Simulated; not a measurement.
# TlCl (Pm-3m): notebook

The runs below take TlCl through single point, relaxation of cell and atoms, with PBE, LDA, PBEsol.

All numbers are computed with an electronic-structure code; they aren't measurements. Logs are shortened: lines on timing, memory, paths and dates and some standing lists are left out, and cuts for length are marked.

### 1 Starting point

The structure is cubic, space group Pm-3m (No. 221). Conventional cell: a = 3.834 Å, b = 3.834 Å, c = 3.834 Å, α = 90.00°, β = 90.00°, γ = 90.00°. Tl (site symmetry m-3m) is surrounded by 8 Cl at 3.32 Å. Around Cl (site symmetry m-3m) lie 8 Tl at 3.32 Å.

### 2 Single point, PBE

input.yaml

```yaml
crystal:
  lattice:
    - [3.834, 0.0, 0.0]
    - [0.0, 3.834, 0.0]
    - [0.0, 0.0, 3.834]
  atoms:
    - { symbol: Tl, position: [0.0, 0.0, 0.0] }
    - { symbol: Cl, position: [0.5, 0.5, 0.5] }
hamiltonian:
  xc: pbe
  pseudopotentials: { kind: paw }
kpoints:
  mp_grid: { grid: [7, 7, 7] }
scf:
  occupations: { method: gaussian, width: 0.011 }
output:
  forces: true
  stress: true
  eigenvalues: true
```

Potentials or basis: built-in PAW.

Launch:

```console
dft run input.yaml --threads 2 --pin off --max-ram 5632MiB --backend cpu --events-out ev --progress --plain --runs-dir out
```

Log:

```text
Warning: RAYON_NUM_THREADS=2 ignored (pool sized by the plan → 2); use --threads N
Engine: dft, aarch64-unknown-linux-gnu
Pseudopotentials: kind: paw
Pseudopotential: Tl, paw, valence charge 13, recommended cutoff 420 eV (normal), Tl.paw
Pseudopotential: Cl, paw, valence charge 7, recommended cutoff 420 eV (normal), Cl.paw
Functional definition: PBE
  parameter kappa = 0.804
  parameter beta = 0.06672455060314922
  exchange = pbe_x(kappa = kappa, mu = beta*pi^2/3)
  correlation = pbe_c(beta = beta)
Crystal: 2 atoms, lattice volume = 56.358 Å³
Basis set: ecut = 420 eV, 1141 PW (Γ), exchange–correlation on 54×54×54 points (8 copies of the dense FFT grid, shifted against one another)
Bands: 14, of which v1, the nominal top of the filled ones, is band 10 counted from 1 (9 counted from 0)
Symmetry: 48 space group operations
Space group: Pm-3m (ITA 221), of the structure as read, at distance tolerance 3.8e-5 Å
k-points: 20 of 343
Non-local potential: Tl, projectors of the file, l = 0: 2, l = 1: 2, l = 2: 2, l = 3: 1
Non-local potential: Cl, projectors of the file, l = 0: 2, l = 1: 2, l = 2: 2
PAW form: soft (Blöchl's): semilocal exchange-correlation on the pseudo side does not see the compensation charge
PAW one-centre angular grid: Tl, 590 points (default); XC on 64 Gauss nodes
PAW one-centre angular grid: Cl, 110 points (default); XC on 64 Gauss nodes
Initial density: superposition of atomic densities (neutral atoms: chi_scale 0, normalization atom), corrected by the library's trained network
Initial wavefunctions: pseudopotential atomic-orbital guess
Functional: x = pbe(κ = 0.804, μ = 0.2195149727645171), c = pbe(β = 0.06672455060314922)
SCF iter   1: F=—  HF=-12525.599502 eV  |F-HF|=—  |Δ(HF+E_count)|=         —  Δρ=4.17e-4  dr2=7.04e-5  ethr=1.77e-3  ⟨swp⟩=6.3  Hψ=1561  notcnv=0
preconditioner: auto → none  [insulator: Δε(μ)=2.526 eV  Ē_g=13.443 eV  σ=0.011 eV  W_gap=1.00  n_scr=6 (ndim 8)  ℏωp=22.1 eV  f_vac=0.000  D(μ)=0.00/eV (n_scr^D=0)  ε∞_Penn≈3.7]
SCF iter   2: F=—  HF=-12525.598886 eV  |F-HF|=—  |Δ(HF+E_count)|=   6.17e-4  Δρ=8.42e-4  dr2=7.58e-4  ethr=3.52e-7  ⟨swp⟩=3.0  Hψ=778  notcnv=0
SCF iter   3: F=—  HF=-12525.598752 eV  |F-HF|=—  |Δ(HF+E_count)|=   1.34e-4  Δρ=5.37e-4  dr2=3.08e-4  ethr=3.52e-7  ⟨swp⟩=2.0  Hψ=480  notcnv=0
SCF iter   4: F=—  HF=-12525.598686 eV  |F-HF|=—  |Δ(HF+E_count)|=   6.54e-5  Δρ=2.17e-4  dr2=4.72e-5  ethr=3.52e-7  ⟨swp⟩=2.0  Hψ=480  notcnv=0
SCF iter   5: F=—  HF=-12525.598695 eV  |F-HF|=—  |Δ(HF+E_count)|=   8.42e-6  Δρ=2.11e-4  dr2=4.12e-5  ethr=2.36e-7  ⟨swp⟩=2.0  Hψ=481  notcnv=0
SCF iter   6: F=—  HF=-12525.598692 eV  |F-HF|=—  |Δ(HF+E_count)|=   2.64e-6  Δρ=1.77e-4  dr2=3.10e-5  ethr=2.06e-7  ⟨swp⟩=1.0  Hψ=280  notcnv=0
SCF iter   7: F=—  HF=-12525.598685 eV  |F-HF|=—  |Δ(HF+E_count)|=   7.39e-6  Δρ=8.45e-5  dr2=7.32e-6  ethr=1.55e-7  ⟨swp⟩=1.1  Hψ=283  notcnv=0
SCF iter   8: F=—  HF=-12525.598683 eV  |F-HF|=—  |Δ(HF+E_count)|=   2.04e-6  Δρ=2.88e-5  dr2=8.30e-7  ethr=3.66e-8  ⟨swp⟩=2.0  Hψ=331  notcnv=0
SCF iter   9: F=-12525.598682 eV  HF=-12525.598682 eV  |F-HF|=3.84e-8  |Δ(HF+E_count)|=   2.29e-7  Δρ=6.95e-6  dr2=4.84e-8  ethr=5.00e-10  ⟨swp⟩=3.1  Hψ=1100  notcnv=0
SCF 1 converged in 9 iterations: F = -12525.598682 eV  dr2 = 4.84e-8
SCF converged after 9 iterations
Free energy (F): -12525.598682 eV
Harris-Foulkes:  -12525.598682 eV  (|F-HF|=3.84e-8)
Internal energy: -12525.598682 eV  (E = F + TS)
E sigma→0 (E₀):  -12525.598682 eV
Fermi energy:    6.311576 eV
--- Per-component energies (eV) ---
  E_band       = -38.686109
  E_kinetic    = 492.401355
  E_local      = -1191.403645  (includes V_loc(G=0)·N_el)
  E_nonlocal   = 346.413759
  E_hartree    = 422.032794
  E_xc         = -338.475650
  E_vxc        = -264.498992  (∫ρ·V_xc dr)
  E_paw        = -10820.953568  (= ΣΔE_a)
  E_vpaw       = -265.662417  (= ΣTr[D̂ρ^β])
  E_aug_tail   = 0.000124  (compensation charges beyond the density's cutoff)
  E_ewald      = -1435.613851
  E_smearing   = -0.000000  (= −TS)
  E_closure    = 0.000000  (closes the sum)
  Σ components = -12525.598682   (vs F -12525.598682, Δ=0.00e0)
--- Forces (eV/Å), atoms counted from 1 ---
  atom   1  Tl    -0.00000000     0.00000000    -0.00000000
  atom   2  Cl     0.00000000    -0.00000000    -0.00000000
  max |Σ_I F_I| component: 5.92e-30 eV/Å
--- Stress (GPa, compression-positive) ---
        1.284615      -0.000000       0.000000
        0.000000       1.284615       0.000000
        0.000000       0.000000       1.284615
  P = ⅓ Tr σ = 1.2846 GPa (12.846 kbar)
--- Band table (eV; the first three rows and the last of 20) ---
  k-point 0: bands = ["-8.5720", "-4.7312", "-4.7312", "-4.4863", "-4.4863", "-4.4863", "0.6617", "3.6820", "3.6820", "3.6820", "13.0058", "13.0058", "13.0343", "13.0343"]
  k-point 1: bands = ["-8.5271", "-4.7285", "-4.6979", "-4.5018", "-4.5018", "-4.4849", "0.4787", "3.7584", "3.7584", "3.8504", "11.2012", "12.7923", "12.7923", "13.1281"]
  k-point 2: bands = ["-8.4223", "-4.7223", "-4.6256", "-4.5361", "-4.5361", "-4.4817", "0.0950", "3.9377", "3.9377", "4.3455", "9.1606", "12.2530", "12.2530", "13.4662"]
  k-point 19: bands = ["-8.0500", "-4.6573", "-4.6573", "-4.6324", "-4.4322", "-4.4322", "2.5755", "3.1704", "3.1704", "3.2885", "7.9903", "7.9903", "8.5203", "17.3086"]
```

Wall time 0.62 s (2 threads of Arm Neoverse V2, shared host); peak memory 0.29 GiB.

What came out:

* Free energy: -12525.5987 eV
* Pressure: 1.3 GPa
* Band gap on the k mesh: 2.54 eV, direct

Levels at points of the mesh, in eV from the valence-band top:
```csv
k point,band 8,band 9,band 10,band 11,band 12,band 13
"(0.00, 0.00, 0.00)",-1.36,-1.36,-1.36,7.96,7.96,7.99
```

Caveat: odd divisions of the mesh miss points on the zone boundary, where band edges often lie, so the gap on the mesh can be too wide; spin-orbit coupling is left out, which as a rule narrows the gap of such compounds by several tenths of an eV.

### 3 Relaxation of cell and atoms, PBE

input.yaml: that of step 2 with these lines changed.

```diff
@@ -14,3 +14,3 @@
 scf:
-  occupations: { method: gaussian, width: 0.011 }
+  occupations: { method: fermi_dirac, width: 0.05 }
 output:
@@ -18,2 +18,5 @@
   stress: true
-  eigenvalues: true
+relax:
+  f_tol: 0.01
+  max_steps: 40
+  cell: { stress_tol: 0.05 }
```

Potentials or basis: built-in PAW.

Launch:

```console
dft run input.yaml --threads 2 --pin off --max-ram 5632MiB --backend cpu --events-out ev --progress --plain --runs-dir out
```

Run time: 1.9 s. Hardware: 2 threads of Arm Neoverse V2, shared host; peak memory 0.29 GiB.

Results (log left out):

* Free energy: -12525.6099 eV
* Relaxed volume: 29.59 Å³/atom
* Relaxed cell: a = 3.897 Å, b = 3.897 Å, c = 3.897 Å, α = 90.00°, β = 90.00°, γ = 90.00°
* Space group after relaxing (to 0.05 Å): Pm-3m (No. 221)
* Energy gained by relaxing: 5.6 meV/atom
* Ionic steps: 4
* Pressure after relaxing: 0.0 GPa
* Band gap on the k mesh: 2.60 eV

The path:
| step | energy change (eV) | largest force (eV/Å) | volume (Å³) |
| --- | --- | --- | --- |
| 1 | 0.0000 | 0.0000 | 56.36 |
| 2 | -0.0092 | 0.0000 | 58.10 |
| 3 | -0.0108 | 0.0000 | 59.19 |
| 4 | -0.0112 | 0.0000 | 59.19 |

Final structure:
```
Tl Cl
1.0
     3.89715    0.00000    0.00000
     0.00000    3.89715    0.00000
     0.00000    0.00000    3.89715
Tl Cl
1 1
Direct
  0.00000 0.00000 0.00000
  0.50000 0.50000 0.50000
```

Caveat: odd divisions of the mesh miss points on the zone boundary, where band edges often lie, so the gap on the mesh can be too wide; the plane-wave basis is chosen anew once the cell has moved, so the energies of steps on either side of that aren't comparable; spin-orbit coupling is left out, which as a rule narrows the gap of such compounds by several tenths of an eV.

### 4 Relaxation of cell and atoms, LDA

input.yaml: that of step 3 with these lines changed.

```diff
@@ -9,3 +9,3 @@
 hamiltonian:
-  xc: pbe
+  xc: lda
   pseudopotentials: { kind: paw }
```

Launch:

```console
dft run input.yaml --threads 2 --pin off --max-ram 5632MiB --backend cpu --events-out ev --progress --plain --runs-dir out
```

Run time: 2 s. Hardware: 2 threads of Arm Neoverse V2, shared host; peak memory 0.29 GiB.

The run converged. Its results:

- Free energy: -12192.4547 eV
- Relaxed volume: 25.20 Å³/atom
- Relaxed cell: a = 3.694 Å, b = 3.694 Å, c = 3.694 Å, α = 90.00°, β = 90.00°, γ = 90.00°
- Space group after relaxing (to 0.05 Å): Pm-3m (No. 221)
- Energy gained by relaxing: 33.0 meV/atom
- Ionic steps: 5
- Pressure after relaxing: 0.0 GPa
- Band gap on the k mesh: 2.22 eV

The path:
```
step  energy change (eV)  largest force (eV/Å)  volume (Å³)
   1              0.0000                0.0000        56.36
   2             -0.0592                0.0000        52.23
   3             -0.0661                0.0000        49.92
   4             -0.0666                0.0000        50.39
   5             -0.0660                0.0000        50.39
```

Final structure:
```xyz
2
Lattice="3.6936 0.0000 0.0000 0.0000 3.6936 0.0000 0.0000 0.0000 3.6936" Properties=species:S:1:pos:R:3 pbc="T T T"
Tl    0.0000    0.0000    0.0000
Cl    1.8468    1.8468    1.8468
```

Caveat: odd divisions of the mesh miss points on the zone boundary, where band edges often lie, so the gap on the mesh can be too wide; the plane-wave basis is chosen anew once the cell has moved, so the energies of steps on either side of that aren't comparable; spin-orbit coupling is left out, which as a rule narrows the gap of such compounds by several tenths of an eV; the volume moved by -11 % from the deposited cell, more than functionals usually miss; the PAW data sets come from PBE, with cores solved anew for the run's functional, which leaves a small shift of forces and pressure.

### 5 Relaxation of cell and atoms, PBEsol

input.yaml: that of step 4 with these lines changed.

```diff
@@ -9,3 +9,3 @@
 hamiltonian:
-  xc: lda
+  xc: pbesol
   pseudopotentials: { kind: paw }
@@ -18,2 +18,6 @@
   stress: true
+  write_density: true
+  write_potential: true
+  elf: true
+  volumetric_format: npy
 relax:
```

Launch:

```console
dft run input.yaml --threads 2 --pin off --max-ram 5632MiB --backend cpu --events-out ev --progress --plain --runs-dir out
```

Run time: 2.3 s. Hardware: 2 threads of Arm Neoverse V2, shared host; peak memory 0.31 GiB.

Results (log left out):

```yaml
Free_energy: -12358.3275 eV
Relaxed_volume: 26.77 Å³/atom
Relaxed_cell: a = 3.769 Å, b = 3.769 Å, c = 3.769 Å, α = 90.00°, β = 90.00°, γ = 90.00°
Space_group_after_relaxing_to_0.05_Å: Pm-3m (No. 221)
Energy_gained_by_relaxing: 6.3 meV/atom
Ionic_steps: 5
Pressure_after_relaxing: 0.0 GPa
Band_gap_on_the_k_mesh: 2.35 eV, direct
```

Step by step:
| step | energy change (eV) | largest force (eV/Å) | volume (Å³) |
| --- | --- | --- | --- |
| 1 | 0.0000 | 0.0000 | 56.36 |
| 2 | -0.0110 | 0.0000 | 54.57 |
| 3 | -0.0129 | 0.0000 | 53.42 |
| 4 | -0.0129 | 0.0000 | 53.54 |
| 5 | -0.0125 | 0.0000 | 53.54 |

Final structure:
```xyz
2
Lattice="3.7691 0.0000 0.0000 0.0000 3.7691 0.0000 0.0000 0.0000 3.7691" Properties=species:S:1:pos:R:3 pbc="T T T"
Tl    0.0000    0.0000    0.0000
Cl    1.8845    1.8845    1.8845
```

Levels at points of the mesh, in eV from the valence-band top:
```
           k point  band 6  band 7  band 8  band 9  band 10  band 11  band 12  band 13  band 14
(0.00, 0.00, 0.00)   -9.54   -4.54   -1.58   -1.58    -1.58     7.69     7.69     8.15     8.15
```

Caveat: odd divisions of the mesh miss points on the zone boundary, where band edges often lie, so the gap on the mesh can be too wide; the plane-wave basis is chosen anew once the cell has moved, so the energies of steps on either side of that aren't comparable; spin-orbit coupling is left out, which as a rule narrows the gap of such compounds by several tenths of an eV; the PAW data sets come from PBE, with cores solved anew for the run's functional, which leaves a small shift of forces and pressure. A k mesh can miss the band edges.

### 6 The runs side by side

| task | level | cell | smearing | gap on the mesh (eV) | pressure (GPa) | relaxed volume (Å³/atom) |
| --- | --- | --- | --- | --- | --- | --- |
| single point | PBE | as given | gaussian 0.011 eV | 2.54 | 1.3 | - |
| relaxation of cell and atoms | PBE | relaxed | fermi-dirac 0.05 eV | 2.60 | 0.0 | 29.59 |
| relaxation of cell and atoms | LDA | relaxed | fermi-dirac 0.05 eV | 2.22 | 0.0 | 25.20 |
| relaxation of cell and atoms | PBEsol | relaxed | fermi-dirac 0.05 eV | 2.35 | 0.0 | 26.77 |

Alike in all rows: potentials or basis built-in PAW; no spin polarisation; k mesh 7 × 7 × 7; cutoff (eV) 420.

Caveats: odd divisions of the mesh miss points on the zone boundary, where band edges often lie, so the gap on the mesh can be too wide; spin-orbit coupling is left out, which as a rule narrows the gap of such compounds by several tenths of an eV; the plane-wave basis is chosen anew once the cell has moved, so the energies of steps on either side of that aren't comparable (some runs); the PAW data sets come from PBE, with cores solved anew for the run's functional, which leaves a small shift of forces and pressure (some runs); the volume moved by -11 % from the deposited cell, more than functionals usually miss (some runs).

Absolute energies hang on the potentials; compare differences alone.
